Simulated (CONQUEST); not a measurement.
Crystal: Zr3Au.

```
CELL_PARAMETERS angstrom
5.48600 0.00000 0.00000
0.00000 5.48600 0.00000
0.00000 0.00000 5.48600
ATOMIC_POSITIONS crystal
Au 0.50000 0.50000 0.50000
Au 0.00000 0.00000 0.00000
Zr 0.25000 0.50000 0.00000
Zr 0.75000 0.50000 0.00000
Zr 0.00000 0.25000 0.50000
Zr 0.50000 0.00000 0.25000
Zr 0.00000 0.75000 0.50000
Zr 0.50000 0.00000 0.75000
```

```yaml
Program: CONQUEST 1.3
Task: single point
Functional: PBEsol
Potentials_or_basis: PseudoDojo NC PBEsol, DZP, grid cutoff 120 Ha
k_mesh: 5 × 5 × 5
Occupations: fermi-dirac, width 0.05 eV
Spin: no spin polarisation
```

On this cell: pressure -1.5 GPa; largest force zero by symmetry; band gap on the k mesh none (metal or under the smearing width).

The same run follows on a disturbed copy (atoms moved at random, drawn with an rms of 0.05 Å):

```
CELL_PARAMETERS angstrom
5.48600 0.00000 0.00000
0.00000 5.48600 0.00000
0.00000 0.00000 5.48600
ATOMIC_POSITIONS crystal
Au 0.51214 0.50232 0.49788
Au 0.00491 0.99658 0.00412
Zr 0.25254 0.50999 0.99989
Zr 0.75109 0.49036 0.00023
Zr 0.01009 0.25489 0.50235
Zr 0.49607 0.99858 0.25109
Zr 0.99747 0.75571 0.49903
Zr 0.50083 0.99728 0.75318
```

Task: What does the disturbed cell give?

Result: The energy (extrapolated to zero smearing) moves by +6.3 meV/atom; pressure -1.5 GPa; largest force 0.431 eV/Å; band gap on the k mesh none (metal or under the smearing width).

Forces in eV/Å, atoms in the order of the input:
```
Au  -0.305 -0.094  0.096
Au  -0.182  0.178 -0.124
Zr  -0.050 -0.428  0.010
Zr   0.156  0.282 -0.017
Zr  -0.217 -0.008 -0.019
Zr   0.260  0.083  0.112
Zr   0.223 -0.134  0.085
Zr   0.110  0.125 -0.146
```

Stress tensor (GPa, compression positive):
```
-1.50  0.06 -0.06
 0.06 -1.52  0.03
-0.06  0.03 -1.51
```

Caveats: the basis of atomic orbitals isn't converged, which shifts pressures, moduli and gaps.

Timing: of two timed runs behind this (PBEsol single point), the shorter took 2.6 min of wall time and the longer 3.3 min, on one thread of Intel Xeon 6975P-C (Granite Rapids). Launch command: `OMP_NUM_THREADS=1 Conquest`. The hosts were shared with other jobs.
